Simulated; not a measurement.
## BCl₃ on several surfaces: where does it stick?

Plane-wave DFT, PBE+D3(BJ), scalar-relativistic PAW potentials, cutoff 420 eV, no spin-orbit coupling; no spin polarisation. One BCl₃ on the relaxed slab of each surface, relaxed from 2 to 3 starts; the lowest end is kept. E_ads counts from the clean slab and the free molecule, negative is bound, no zero-point or thermal terms.

| surface | area per molecule (Å²) | slab thickness (Å) |
| --- | --- | --- |
| MoS₂ (R3m)(001), top plane S | 34 | 3.1 |
| Ti (P6_3/mmc)(001), top plane Ti | 29 | 6.9 |
| HfO₂ (Fm-3m)(111), top plane O | 45 | 7.3 |

Problem. Order the surfaces by binding, and say what becomes of the molecule.

Solution.
| surface | E_ads (eV) | ends as | lowest atom over the slab (Å) |
| --- | --- | --- | --- |
| Ti (P6_3/mmc)(001), top plane Ti | -4.82 | BCl + Cl + Cl | 1.27 |
| MoS₂ (R3m)(001), top plane S | -0.54 | one piece | 3.32 |
| HfO₂ (Fm-3m)(111), top plane O | -0.41 | one piece | 2.68 |

Problem. What does that mean for selective growth or etching at 500 K?

Solution. Where it stays in one piece the residence time is τ = 10⁻¹³ s × exp(−E_ads/k_BT): MoS₂ (R3m)(001), top plane S 10^-8 s, HfO₂ (Fm-3m)(111), top plane O 10^-9 s. Where it came apart without a barrier in the relaxation, the energy is that of a reaction, and the way back is recombination. The spread of 4.41 eV between the strongest and the weakest surface is 102 k_BT, which favours Ti (P6_3/mmc)(001), top plane Ti. Selectivity in a process also hangs on barriers, coverage, defects and the groups that really cover the surface; few starts were tried, so lower ends can exist.

Spin-orbit coupling, left out, matters for the members with heavy elements. Slabs are thin, meshes coarse (errors of a tenth or two of an eV), and their faces ideal or simply closed, not reconstructed as in a reactor.

Cost: about 400 core-minutes for the runs cited, on Arm Neoverse V1, Intel Xeon Platinum 8259CL (Skylake/Cascade Lake), Intel Xeon 6975P-C (Granite Rapids) (shared hosts).